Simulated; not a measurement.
Crystal: YbSi2.

```
Yb Si
1.0
     3.77100    0.00000    0.00000
    -1.88550    3.26578    0.00000
     0.00000    0.00000    4.09800
Yb Si
1 2
Direct
  0.00000 0.00000 0.00000
  0.66667 0.33333 0.50000
  0.33333 0.66667 0.50000
```

Base run:

| Item | Value |
| --- | --- |
| Program | unnamed code |
| Functional | PBEsol |
| Potentials or basis | built-in PAW |
| Cutoff | 420 eV |
| Density cutoff | 1680 eV |
| k mesh | 8 × 8 × 7 |
| Occupations | fermi-dirac, width 0.05 eV |
| Spin | collinear spin, ferromagnetic start |
| Starting moments | [1.0, 0.0, 0.0] μB |
| Hubbard terms | Yb f U = 4 eV |

Its results: band gap on the k mesh none (metal or under the smearing width); pressure 13.1 GPa; net moment 0.00 μB per cell.

**Question.** After a change of settings the same cell gave: band gap on the k mesh none (metal or under the smearing width); pressure 14.8 GPa; net moment 0.00 μB per cell. Which change was it?
A. hubbard terms from Yb f U = 4 eV to none; hubbard projectors from ortho-atomic (the default) to none
B. hubbard terms from Yb f U = 4 eV to Yb f U = 1 eV
C. functional from PBEsol to LDA; hubbard terms from Yb f U = 4 eV to none; hubbard projectors from ortho-atomic (the default) to none
D. hubbard terms from Yb f U = 4 eV to Yb f U = 8 eV

**Answer.** D.

Caveats: the magnetic or orbital state may not be the lowest; spin-orbit coupling is left out, which moves the levels of the heavy elements; the PAW data sets come from PBE, with cores solved anew for the run's functional, which leaves a small shift of forces and pressure.

Not every run made on this cell is shown here.

Run times: 10 timed runs behind this (inputs of 3 atoms) needed 12 s to 2.9 min of wall time each (median 2.2 min), on 2 threads of Arm Neoverse V1 or Intel Xeon at 2.5 GHz (Skylake/Cascade Lake). For example: LDA band structure, 12 s. Launch command: `dft run input.yaml --threads 2 --pin off --max-ram 5632MiB --backend cpu --events-out ev --progress --plain --runs-dir out`. The hosts were shared with other jobs. The program was a development build.
